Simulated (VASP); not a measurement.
Bi2Pd (Froodite):

```
Bi Pd
1.0
     6.37000   -2.12500    0.00000
     6.37000    2.12500    0.00000
    -1.23385    0.00000    5.52900
Bi Pd
4 2
Direct
  0.42400 0.42400 0.20400
  0.57600 0.57600 0.79600
  0.84400 0.84400 0.67900
  0.15600 0.15600 0.32100
  0.77400 0.77400 0.18000
  0.22600 0.22600 0.82000
```

| Item | Value |
| --- | --- |
| Program | VASP 6.6.1 |
| Task | relaxation of cell and atoms |
| Functional | PBEsol |
| Dispersion | D4 |
| Potentials or basis | VASP PAW PBE potentials, release 64 (Bi_d, Pd) |
| Cutoff | 600 eV |
| k mesh | 5 × 5 × 4 |
| Occupations | fermi-dirac, width 0.05 eV |
| Spin | no spin polarisation |

At the start: pressure -2.0 GPa; volume 24.95 Å³/atom.

Where does the relaxation end?

Over 21 steps the energy falls by 14.5 meV/atom and the volume is 24.10 Å³/atom (-3.4 %); space group C2/m (No. 12, to 0.05 Å).

The path:
```csv
step,energy change (eV),largest force (eV/Å),pressure (GPa),volume (Å³)
1,0.0000,0.4592,-2.00,149.68
2,-0.0305,0.4339,2.09,143.05
3,-0.0396,0.3696,0.67,145.14
4,-0.0682,0.2304,0.33,144.92
5,-0.0751,0.1437,0.11,144.74
6,-0.0789,0.0782,-0.22,145.09
7,-0.0797,0.0857,-0.46,145.33
8,-0.0818,0.0662,-0.10,144.70
9,-0.0822,0.0631,0.10,144.37
10,-0.0831,0.0576,0.09,144.38
11,-0.0847,0.0422,0.07,144.38
12,-0.0850,0.0347,0.05,144.39
13,-0.0859,0.0354,-0.06,144.58
14,-0.0865,0.0349,-0.26,144.96
15,-0.0870,0.0168,-0.08,144.71
16,-0.0870,0.0151,-0.05,144.65
17,-0.0870,0.0186,0.03,144.53
18,-0.0870,0.0163,0.01,144.62
19,-0.0870,0.0151,-0.01,144.63
20,-0.0871,0.0133,-0.01,144.62
21,-0.0871,0.0080,0.01,144.58
```

Final structure:
```
Bi Pd
1.0
     6.27052   -2.10257    0.00482
     6.27052    2.10257    0.00482
    -1.21044    0.00000    5.48224
Bi Pd
4 2
Direct
  0.43069 0.43069 0.20982
  0.56931 0.56931 0.79018
  0.84368 0.84368 0.68281
  0.15632 0.15632 0.31719
  0.77813 0.77813 0.16893
  0.22187 0.22187 0.83107
```

Caveat: the PAW data sets were made with another functional, which shifts forces and pressure a little; pairwise dispersion overbinds metals, which lowers pressure and volume.

Run time: the PBEsol+D4 cell relaxation behind this (6 atoms in its input) took 51 min of wall time on one MPI rank of AMD EPYC 9R45 (Zen 5). Command: `mpirun -np 1 vasp_std > vasp.out`. The host was shared with other jobs, which can slow a run.
